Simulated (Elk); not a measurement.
## Band table of a virtual crystal with nuclear charges 55.05, 1.00

```
cell (Å)
  0.0000 3.1880 3.1880
  3.1880 0.0000 3.1880
  3.1880 3.1880 0.0000
atom  nuclear charge  fractional position
  1  55.05  0.0000 0.0000 0.0000
  2  1.00  0.5000 0.5000 0.5000
```

The cell is entry 9008622 of the Crystallography Open Database, unrelaxed.

Level of theory: DFT with PBE, scalar-relativistic, in Elk 11.2.3 (with local patches); a Γ-centred 9×9×9 k mesh, Fermi–Dirac smearing of 0.054 eV, R·Kmax = 7.5, lmax = 8, sphere radii Z=55.05 3.08, H 1.54 bohr, no spin polarisation. all-electron APW+lo with Dirac cores.

This run: nuclear charge of Cs moved to 55.05.

Fractional nuclear charges stand for the mean of neighbouring elements (virtual-crystal approximation).

Spin–orbit coupling is left out of the bands (the Dirac cores keep it), which matters for the heavy atoms. Elk's basis wasn't converged run by run.

Path points, in fractions of the reciprocal vectors: Γ (0.000, 0.000, 0.000), X (0.500, 0.000, 0.500), U (0.625, 0.250, 0.625), K (0.375, 0.375, 0.750), L (0.500, 0.500, 0.500), W (0.500, 0.250, 0.750). The distance column jumps between branches of the path. Levels in eV from the Fermi level; bands 6 to 17, counted from the lowest band of the run. The gap is zero.

```
# k(1/Å) point b6 b7 b8 b9 b10 b11 b12 b13 b14 b15 b16 b17
0.000 Γ -24.13 -10.52 -10.52 -10.52 -4.21 2.71 2.71 2.71 3.35 4.45 4.45 5.87
0.141 - -24.13 -10.57 -10.54 -10.54 -4.10 2.51 2.77 2.77 3.11 4.18 4.50 6.17
0.282 - -24.11 -10.69 -10.57 -10.57 -3.85 2.08 2.45 2.97 2.97 4.14 4.65 6.93
0.422 - -24.09 -10.85 -10.63 -10.63 -3.57 1.62 1.92 3.31 3.31 4.36 4.88 7.68
0.563 - -24.07 -11.00 -10.69 -10.69 -3.44 1.22 1.85 3.77 3.77 4.68 5.17 8.06
0.704 - -24.05 -11.11 -10.74 -10.74 -3.48 0.91 2.24 4.37 4.37 5.04 5.49 7.77
0.845 - -24.04 -11.19 -10.77 -10.77 -3.58 0.73 2.82 5.07 5.07 5.34 5.76 6.95
0.985 X -24.03 -11.21 -10.79 -10.79 -3.63 0.67 3.12 5.46 5.64 5.64 5.87 6.31
1.102 - -24.03 -11.20 -10.81 -10.78 -3.58 0.73 2.99 4.88 4.97 6.11 6.20 6.49
1.218 - -24.03 -11.16 -10.89 -10.76 -3.44 0.86 2.69 4.29 4.36 5.89 6.31 6.94
1.334 U -24.04 -11.10 -10.98 -10.73 -3.25 0.95 2.34 3.74 4.19 5.47 6.20 7.53
1.937 K -24.04 -11.10 -10.98 -10.73 -3.25 0.95 2.34 3.74 4.19 5.47 6.20 7.53
2.068 - -24.04 -11.07 -11.01 -10.69 -3.04 0.88 1.98 3.28 4.58 4.94 5.89 8.19
2.199 - -24.05 -11.12 -10.91 -10.64 -2.92 0.76 1.74 2.99 4.41 5.29 5.69 7.78
2.329 - -24.06 -11.10 -10.80 -10.60 -2.97 0.83 1.63 2.90 3.92 5.02 6.21 7.20
2.460 - -24.08 -11.00 -10.71 -10.57 -3.20 1.16 1.68 3.00 3.50 4.58 5.37 7.41
2.591 - -24.10 -10.86 -10.63 -10.55 -3.54 1.70 1.89 3.16 3.28 4.00 4.77 7.00
2.721 - -24.12 -10.70 -10.57 -10.53 -3.87 2.21 2.32 2.91 3.44 3.70 4.49 6.61
2.852 - -24.13 -10.57 -10.54 -10.53 -4.12 2.55 2.72 2.76 3.23 4.19 4.42 6.12
2.983 Γ -24.13 -10.52 -10.52 -10.52 -4.21 2.71 2.71 2.71 3.35 4.45 4.45 5.87
3.125 - -24.13 -10.59 -10.53 -10.53 -4.10 2.48 2.76 2.76 3.22 4.27 4.27 6.17
3.267 - -24.11 -10.75 -10.55 -10.55 -3.81 1.85 2.85 2.85 3.17 4.03 4.03 6.87
3.409 - -24.10 -10.96 -10.57 -10.57 -3.41 1.11 2.74 2.74 3.35 4.19 4.19 7.80
3.551 - -24.08 -11.15 -10.59 -10.59 -3.00 0.46 2.51 2.51 3.76 4.72 4.72 8.62
3.694 - -24.06 -11.28 -10.61 -10.61 -2.65 -0.03 2.33 2.33 4.33 5.40 5.40 7.74
3.836 L -24.06 -11.33 -10.61 -10.61 -2.51 -0.22 2.27 2.27 4.68 5.79 5.79 7.17
3.952 - -24.06 -11.31 -10.64 -10.62 -2.57 -0.12 2.24 2.35 4.65 5.71 5.96 6.87
4.068 - -24.05 -11.27 -10.72 -10.64 -2.71 0.16 2.15 2.56 4.67 5.41 6.33 6.58
4.184 - -24.05 -11.21 -10.82 -10.68 -2.89 0.56 2.00 2.87 4.85 5.03 6.51 6.66
4.300 - -24.04 -11.13 -10.91 -10.73 -3.06 1.01 1.84 3.05 4.94 5.16 6.53 6.73
4.417 - -24.04 -11.05 -10.98 -10.79 -3.17 1.45 1.73 2.88 5.46 5.53 6.51 6.56
4.533 W -24.03 -11.01 -11.01 -10.83 -3.22 1.68 1.68 2.70 5.78 6.30 6.30 6.33
4.656 - -24.03 -11.09 -10.92 -10.82 -3.28 1.27 2.15 2.93 5.75 6.06 6.32 6.46
4.779 - -24.03 -11.15 -10.85 -10.81 -3.44 0.94 2.61 3.59 5.69 5.84 6.32 6.47
4.902 - -24.03 -11.20 -10.80 -10.79 -3.58 0.74 2.97 4.54 5.64 5.69 6.32 6.38
5.025 X -24.03 -11.21 -10.79 -10.79 -3.63 0.67 3.12 5.46 5.64 5.64 5.87 6.31
```

Run time: the Elk run behind this (2 atoms in its input) took 26 s (wall time) on one thread of Arm Neoverse V1. The command was `OMP_NUM_THREADS=1 elk`. The host was shared with other jobs.
